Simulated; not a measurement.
Property card for ZrPRu

The calculation used DFT PBE, scalar-relativistic, plane waves, PAW.

Cutoff 420 eV; k points 6×6×10 on the computed 9-atom cell (Γ-centred); Gaussian smearing, width 0.10 eV; no spin polarisation.

The structure is relaxed at this level of theory with its symmetry kept. Whether it is the stable form of this composition wasn't checked.

```yaml
crystal:
  lattice:
    - [6.47356, 0.00000, 0.00000]
    - [-3.23678, 5.60626, 0.00000]
    - [0.00000, 0.00000, 3.81027]
  atoms:
    - { symbol: Zr, position: [0.41561, 0.41561, 0.00000] }
    - { symbol: Zr, position: [0.58439, 0.00000, 0.00000] }
    - { symbol: Zr, position: [0.00000, 0.58439, 0.00000] }
    - { symbol: P, position: [0.66667, 0.33333, 0.50000] }
    - { symbol: P, position: [0.33333, 0.66667, 0.50000] }
    - { symbol: P, position: [0.00000, 0.00000, 0.00000] }
    - { symbol: Ru, position: [0.75556, 0.75556, 0.50000] }
    - { symbol: Ru, position: [0.24444, 0.00000, 0.50000] }
    - { symbol: Ru, position: [0.00000, 0.24444, 0.50000] }
```

| Property | Result |
| --- | --- |
| Space group | P-62m (No. 189) |
| Volume per atom | 15.36 Å³ |
| Formation energy from the elements' standard states (uncorrected) | -1.129 eV/atom |
| Kohn–Sham band gap | none (metal) |
| Density of states at the Fermi level | 8.16 states/eV per cell |
| Löwdin character within 0.5 eV of the Fermi level | Ru 4d 43 %, Zr 4d 41 %, P 3p 9 %, unprojected 4 % |
| Bader charges (e) | Zr (3 in the cell) 1.55, P (2 in the cell) -1.28, P (1 in the cell) -0.72, Ru (3 in the cell) -0.46 |

Cost: 1 run of about 5.7 core-minutes, on Arm Neoverse V1 (shared hosts).